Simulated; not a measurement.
# NaHO: properties at the relaxed cell, part 2 of 3

The task, for NaHO: see how the gap depends on the functional.

DFT PBE+D3(BJ), scalar-relativistic, plane waves, PAW. Earlier steps stand in the parts before. Steps at another level of theory say so in their titles or inputs.

### Step 4. Eigenvalues a small step from each edge (r2SCAN)

The input, input.yaml:

```yaml
crystal:
  lattice:
    - [3.3701933458, 0.0, 0.0304809792]
    - [0.0, 3.4370367102, 0.0]
    - [-1.2491530527, 0.0, 5.1821855188]
  atoms:
    - { symbol: Na, position: [0.687710706, 0.75, 0.806920584] }
    - { symbol: Na, position: [0.312289294, 0.25, 0.193079416] }
    - { symbol: H, position: [0.9968944771, 0.75, 0.419117158] }
    - { symbol: H, position: [0.0031055229, 0.25, 0.580882842] }
    - { symbol: O, position: [0.8063203617, 0.75, 0.2527898042] }
    - { symbol: O, position: [0.1936796383, 0.25, 0.7472101958] }
basis:
  ecutwfc: 500
kpoints:
  mp_grid: { grid: [8, 8, 4] }
hamiltonian:
  xc: r2scan
scf:
  occupations: { method: gaussian, width: 0.02 }
output:
  forces: false
  stress: false
  eigenvalues: true
  eigenstates:
    kpoints:
      - [0.0, 0.0, 0.0]
      - [0.010727659, 0.0, -0.003976178]
      - [-0.010727659, 0.0, 0.003976178]
      - [0.0, 0.010940428, 0.0]
      - [0.0, -0.010940428, 0.0]
      - [9.7024e-05, 0.0, 0.016495409]
      - [-9.7024e-05, 0.0, -0.016495409]
      - [0.0075856, 0.007736051, -0.002811582]
      - [-0.0075856, -0.007736051, 0.002811582]
      - [0.007654206, 0.0, 0.008852433]
      - [-0.007654206, 0.0, -0.008852433]
      - [6.8606e-05, 0.007736051, 0.011664015]
      - [-6.8606e-05, -0.007736051, -0.011664015]
      - [0.006249633, 0.006316459, 0.007227981]
      - [-0.006249633, -0.006316459, -0.007227981]
      - [0.0, 0.0, 0.0]
      - [0.010727659, 0.0, -0.003976178]
      - [-0.010727659, 0.0, 0.003976178]
      - [0.0, 0.010940428, 0.0]
      - [0.0, -0.010940428, 0.0]
      - [9.7024e-05, 0.0, 0.016495409]
      - [-9.7024e-05, 0.0, -0.016495409]
      - [0.0075856, 0.007736051, -0.002811582]
      - [-0.0075856, -0.007736051, 0.002811582]
      - [0.007654206, 0.0, 0.008852433]
      - [-0.007654206, 0.0, -0.008852433]
      - [6.8606e-05, 0.007736051, 0.011664015]
      - [-6.8606e-05, -0.007736051, -0.011664015]
      - [0.006249633, 0.006316459, 0.007227981]
      - [-0.006249633, -0.006316459, -0.007227981]
    e_range: [-5.550635, 5.550635]
checkpoint:
  read: start.run
  write: ck
  compress: false
  write_wavefunctions: false
  write_every: 100000
```

On the command line:

```bash
$ dft run input.yaml --threads 1 --pin off --max-ram 2560MiB --backend cpu --events-out ev --progress --plain --runs-dir out
```

Log:

```text
Warning: RAYON_NUM_THREADS=1 ignored (pool sized by the plan → 1); use --threads N
Engine: dft, x86_64-unknown-linux-gnu
Pseudopotentials: kind: paw
Pseudopotential: Na, paw, valence charge 9, recommended cutoff 500 eV (meta_gga), Na.paw
Pseudopotential: H, paw, valence charge 1, recommended cutoff 500 eV (meta_gga), H.paw
Pseudopotential: O, paw, valence charge 6, recommended cutoff 500 eV (meta_gga), O.paw
Functional definition: r2SCAN
  parameter k0 = 0.174
  parameter k1 = 0.065
  parameter a1 = 4.9479
  exchange = r2scan_x(k0 = k0, k1 = k1, a1 = a1)
  correlation = r2scan_c
Crystal: 6 atoms, lattice volume = 60.159 Å³
Basis set: ecut = 500 eV, 1527 PW (Γ), exchange–correlation on 100×108×160 points (64 copies of the dense FFT grid, shifted against one another)
Bands: 22, of which v1, the nominal top of the filled ones, is band 16 counted from 1 (15 counted from 0)
Symmetry: 4 space group operations
Space group: P21/m (ITA 11), of the structure as read, at distance tolerance 3.9e-5 Å
k-points: 90 of 256
Non-local potential: Na, projectors of the file, l = 0: 3, l = 1: 2, l = 2: 1
Non-local potential: H, projectors of the file, l = 0: 2, l = 1: 1
Non-local potential: O, projectors of the file, l = 0: 2, l = 1: 2, l = 2: 1
PAW form: soft (Blöchl's): semilocal exchange-correlation on the pseudo side does not see the compensation charge
PAW frozen core: Na, regenerated for the run's functional (the file was generated under x = pbe(κ = 0.804, μ = 0.2195149727645171), c = pbe(β = 0.06672455060314922))
PAW frozen core: O, regenerated for the run's functional (the file was generated under x = pbe(κ = 0.804, μ = 0.2195149727645171), c = pbe(β = 0.06672455060314922))
PAW one-centre angular grid: Na, 302 points (default); XC on 339 of its mesh's 2595 points in the sphere
PAW one-centre angular grid: H, 302 points (default); XC on 160 Gauss nodes
PAW one-centre angular grid: O, 302 points (default); XC on 160 Gauss nodes
Initial density: read from a saved state, or passed on in memory by an earlier SCF of this step, an earlier step, the calling program or the single point that the run made first
Stability of the state it starts from, as read at its close in the unpolarized treatment: not read negative (Ritz values of 1 − χ₀K, real part plus size of imaginary part, from 1.0 to 1.9, by its mixing steps under the symmetry group of the SCF that read it)
Initial wavefunctions: pseudopotential atomic-orbital guess
Functional: x = r2scan, c = r2scan; τ floored in thin density (d = 2e-4 eV/Å³)
iter 1 solved again at ethr=8.68e-8 eV; its pass at ethr=3.10e-3 eV (dr2=2.78e-5 eV) is discarded
SCF iter   1: F=—  HF=-4149.671999 eV  |F-HF|=—  |Δ(HF+E_count)|=         —  Δρ=1.95e-5  dr2=5.57e-8  dr2_τ=2.75e-8  ethr=8.68e-8  ⟨swp⟩=4.0  Hψ=14410  notcnv=0
preconditioner: auto → none  [insulator: Δε(μ)=4.051 eV  Ē_g=23.276 eV  σ=0.020 eV  W_gap=1.00  n_scr=14 (ndim 8)  ℏωp=25.3 eV  f_vac=0.070  D(μ)=0.00/eV (n_scr^D=0)  ε∞_Penn≈2.2]
SCF iter   2: F=-4149.671999 eV  HF=-4149.671999 eV  |F-HF|=3.68e-8  |Δ(HF+E_count)|=   9.05e-8  Δρ=9.89e-6  dr2=1.46e-8  dr2_τ=7.00e-9  ethr=1.74e-10  ⟨swp⟩=4.4  Hψ=5986  notcnv=0
SCF 1 converged in 2 iterations: F = -4149.671999 eV  dr2 = 1.46e-8
NSCF: frozen V_eff on 30 k-points
SCF converged after 2 iterations
Free energy (F): -4149.671999 eV
Harris-Foulkes:  -4149.671999 eV  (|F-HF|=3.68e-8)
Internal energy: -4149.671999 eV  (E = F + TS)
E sigma→0 (E₀):  -4149.671999 eV
Fermi energy:    3.880508 eV
--- Per-component energies (eV) ---
  E_band       = -501.852379
  E_kinetic    = 625.056227
  E_local      = -3207.810414  (includes V_loc(G=0)·N_el)
  E_nonlocal   = 330.664686
  E_hartree    = 1128.286290
  E_xc         = -240.114666
  E_vxc        = -351.201615  (∫ρ·V_xc dr)
  E_paw        = -856.742709  (= ΣΔE_a)
  E_vpaw       = -181.170957  (= ΣTr[D̂ρ^β])
  E_aug_tail   = 0.001142  (compensation charges beyond the density's cutoff)
  E_vtau       = 26.037452  (kinetic-family band-sum trace: ∫τ·v_τ [+ j·A + Jᵃ·Aᵃ] dr)
  E_ewald      = -1928.896140
  E_core_change = -0.116416  (= ΣΔE_core)
  E_smearing   = -0.000000  (= −TS)
  E_closure    = -0.000000  (closes the sum)
  Σ components = -4149.671999   (vs F -4149.671999, Δ=0.00e0)
--- Band table (eV; the first three rows and the last of 90) ---
  k-point 0: bands = ["-49.3436", "-49.3302", "-19.8660", "-19.7944", "-19.7494", "-19.7427", "-19.7002", "-19.7000", "-16.5570", "-15.8970", "-3.5173", "-1.8257", "1.2197", "1.4469", "1.5871", "1.8552", "5.9058", "11.6783", "12.0836", "12.8735", "14.8835", "16.9633"]
  k-point 1: bands = ["-49.3432", "-49.3306", "-19.8617", "-19.8110", "-19.7476", "-19.7430", "-19.7019", "-19.6999", "-16.4954", "-15.9411", "-3.3527", "-2.0989", "1.2828", "1.3820", "1.5803", "1.7780", "6.5260", "10.4768", "12.1922", "13.9852", "14.7358", "16.2364"]
  k-point 2: bands = ["-49.3427", "-49.3310", "-19.8499", "-19.8351", "-19.7456", "-19.7432", "-19.7039", "-19.6996", "-16.4216", "-15.9976", "-3.0683", "-2.4884", "1.3196", "1.3753", "1.5842", "1.6716", "7.4542", "9.2744", "12.6533", "13.6681", "15.5168", "15.9781"]
  k-point 89: bands = ["-49.3323", "-49.3323", "-19.8300", "-19.8300", "-19.7940", "-19.7940", "-19.7377", "-19.7377", "-16.0256", "-16.0256", "-2.7380", "-2.7380", "0.4853", "0.4853", "0.8990", "0.8990", "11.2181", "11.2181", "12.6606", "12.6606", "12.9666", "12.9666"]
```

Wall time 7.9 s (1 thread of Intel Xeon Platinum 8488C (Sapphire Rapids), shared host); peak memory 0.55 GiB.

The search puts the valence top at k = (0.000, 0.000, 0.000) and the conduction bottom at (0.000, 0.000, 0.000), 4.05 eV apart.

Curvature masses (electron masses; step 0.02 1/Å; n/a where the band is flat or the point is no extremum):

| carrier | band | x | y | z | [110] | [101] | [011] | [111] |
| --- | --- | --- | --- | --- | --- | --- | --- | --- |
| hole | 16 | 20.82 | 0.58 | 4.10 | 1.13 | 5.72 | 1.01 | 1.45 |
| electron | 17 | 0.47 | 0.45 | 0.50 | 0.46 | 0.52 | 0.47 | 0.49 |

(Part 2 of 3 ends here.)
